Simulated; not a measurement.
Step by step: ThAs, relaxation of cell and atoms

The calculation used DFT, PBE, PAW with the program's default frozen-core files, scalar-relativistic.

Command: `dft run input.yaml --threads 1 --pin off --max-ram 2048MiB --backend cpu --events-out ev --progress --plain --runs-dir out` The run took about 19 s on 1 thread of a shared machine.

```yaml
crystal:
  lattice:
    - [0.0, 2.986, 2.986]
    - [2.986, 0.0, 2.986]
    - [2.986, 2.986, 0.0]
  atoms:
    - { symbol: Th, position: [0.0, 0.0, 0.0] }
    - { symbol: As, position: [0.5, 0.5, 0.5] }
kpoints:
  mp_grid: { grid: [10, 10, 10] }
scf:
  occupations: { method: fermi_dirac, width: 0.05 }
hamiltonian:
  xc: pbe
  pseudopotentials: { kind: paw }
output:
  forces: true
  stress: true
  efg: { contact_densities: true }
relax:
  f_tol: 0.005
  max_steps: 80
  cell: {}
```

No spin–orbit coupling, which matters for the heavy atoms here.

The geometry is COD entry 9008741, unchecked; take it as a test cell.

The cutoff is 420 eV; energies and pressures of the walk include the program's estimate of the Pulay term.

Each frame lists the cell vectors (Å), then Cartesian positions (Å); symmetry keeps all forces zero. Free energies count from the first step, -18092.5904 eV.

The walk took 5 evaluations in all; steps that aren't listed are left out.

Step 1: E = 0.0 meV, P = 2.02 GPa

```
cell 0.0000 2.9860 2.9860 2.9860 0.0000 2.9860 2.9860 2.9860 0.0000
Th    0.0000    0.0000    0.0000
As    2.9860    2.9860    2.9860
```

Step 2: E = +15.1 meV, P = -3.32 GPa, step rejected

```
cell 0.0000 3.0414 3.0414 3.0414 0.0000 3.0414 3.0414 3.0414 0.0000
Th    0.0000    0.0000    0.0000
As    3.0414    3.0414    3.0414
```

How does the relaxation end?

It converges, with a = 6.011 Å, b = 6.011 Å, c = 6.011 Å, α = 90.00°, β = 90.00°, γ = 90.00° (conventional cell, space group Fm-3m). The last solve (on a basis chosen afresh for the final cell, so its energy is not quite comparable) gives E = -6.4 meV, P = 0.00 GPa:
```
cell 0.0000 3.0053 3.0053 3.0053 0.0000 3.0053 3.0053 3.0053 0.0000
Th    0.0000    0.0000    0.0000
As    3.0053    3.0053    3.0053
```
